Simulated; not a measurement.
# ZnIn2Te4: the cell at several levels of theory

One table from this session's results is given with a row withheld; the runs are named, their logs left out.

The runs shown are made with an electronic-structure code. PAW datasets, plane waves, zero pressure. Spin-unpolarised throughout; all numbers are computed.

## The cell

Space group I-4 (No. 82), tetragonal; conventional cell a = 6.209 Å, c = 12.495 Å, 34.41 Å³ an atom. Around Zn lie 4 Te at 2.67 Å; around In lie 4 Te at 2.82 Å; around Te lie 1 Zn at 2.67 Å and 2 In at 2.82 Å.

As a file:

```cif
data_structure
_symmetry_space_group_name_H-M 'I-4'
_symmetry_Int_Tables_number 82
_cell_length_a 6.2093
_cell_length_b 6.2093
_cell_length_c 12.4953
_cell_angle_alpha 90.000
_cell_angle_beta 90.000
_cell_angle_gamma 90.000
_cell_volume 481.76
loop_
_atom_site_label
_atom_site_type_symbol
_atom_site_symmetry_multiplicity
_atom_site_Wyckoff_symbol
_atom_site_fract_x
_atom_site_fract_y
_atom_site_fract_z
_atom_site_occupancy
Zn1 Zn 2 a 0.00000 0.00000 0.00000 1
In1 In 2 b 0.50000 0.50000 0.00000 1
In2 In 2 d 0.50000 0.00000 0.25000 1
Te1 Te 8 g 0.78311 0.26166 0.13091 1
```

Set-up of the first run:

The input, input.yaml:

```yaml
crystal:
  lattice:
    - [-3.1046526969, 3.1046526969, 6.247659453]
    - [3.1046526969, -3.1046526969, 6.247659453]
    - [3.1046526969, 3.1046526969, -6.247659453]
  atoms:
    - { symbol: Zn, position: [0.0, 0.0, 0.0] }
    - { symbol: In, position: [0.5, 0.5, 0.0] }
    - { symbol: In, position: [0.25, 0.75, 0.5] }
    - { symbol: Te, position: [0.39257577, 0.9140246, 0.04477788] }
    - { symbol: Te, position: [0.0859754, 0.13075328, 0.47855117] }
    - { symbol: Te, position: [0.65220211, 0.60742423, 0.52144883] }
    - { symbol: Te, position: [0.86924672, 0.34779789, 0.95522212] }
kpoints:
  mp_grid: { grid: [6, 6, 6] }
hamiltonian:
  xc: pbe
scf:
  occupations: { method: fermi_dirac, width: 0.02 }
relax:
  f_tol: 0.005
  cell: {}
output:
  write_density: true
  write_potential: true
  elf: true
  volumetric_format: npy
```

On the command line:

```console
dft run input.yaml --threads 2 --pin off --max-ram 20275MiB --backend cpu --events-out ev --progress --plain --runs-dir out
```

Steps of the session up to this table: Relaxing with PBE; Relaxation with r2SCAN; Relaxation with PBEsol; LDA: cell and atoms.

One of the session's tables, all rows but one given; the rest of the session is left out.

| level | a (Å) | c (Å) | volume (Å³/atom) |
| --- | --- | --- | --- |
| PBE | 6.249 | 12.612 | 35.175 |
| r2SCAN | 6.202 | 12.491 | 34.319 |
| PBEsol | ? | ? | ? |
| LDA | 6.031 | 12.157 | 31.582 |

**Question.** Estimate the row for PBEsol.

**Answer.** a (Å): 6.104; c (Å): 12.312; volume (Å³/atom): 32.768. In the column «a (Å)» it lies between LDA (6.031) and r2SCAN (6.202).

What this shows: From the start to the first minimum the volume moved by +2.2 %. LDA gives the smallest cell and PBE the largest; they differ by 11.4 % in volume, a mean of 3.7 % in length.

Wall-clock times with 7 atoms in the input: PBEsol relaxation, 72 s; LDA relaxation, 85 s; PBE relaxation, 93 s; r2SCAN relaxation, 2.7 min. They ran on 2 threads of AMD EPYC 7R13 (Zen 3). The times give a sense of scale, and aren't a controlled comparison. The hosts were shared, so the times are rough. The program was a development build.
